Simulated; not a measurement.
Sr: the effect of functional

The system is Sr.

```xyz
1
Lattice="0.0000 2.9802 2.9802 2.9802 0.0000 2.9802 2.9802 2.9802 0.0000" Properties=species:S:1:pos:R:3 pbc="T T T"
Sr    0.0000    0.0000    0.0000
```

The cell isn't the ideal one: volume scaled by 0.94.

Alike in all runs:

- Program: an electronic-structure code
- Task: single point
- Potentials or basis: all-electron LAPW, scalar-relativistic
- Basis error allowed: 0.001 eV/atom
- k mesh: 8 × 8 × 8
- Occupations: fermi-dirac, width 0.05 eV
- Spin: no spin polarisation

Question: One run gave: pressure -1.0 GPa. Which functional did it use?
A. PBEsol
B. LDA
C. r2SCAN

Answer: B.

```tsv
functional	cutoff	pressure (GPa)
LDA	74 eV (chosen from the basis error)	-1.0
PBEsol	74 eV (chosen from the basis error)	-0.3
r2SCAN	73 eV (chosen from the basis error)	0.9
```

Wall times: LDA single point, 1.5 s; PBEsol single point, 1.6 s; r2SCAN single point, 3.6 s. They ran on one thread of Arm Neoverse V1. This isn't a like-for-like benchmark. The hosts were shared, and the program was a development build.
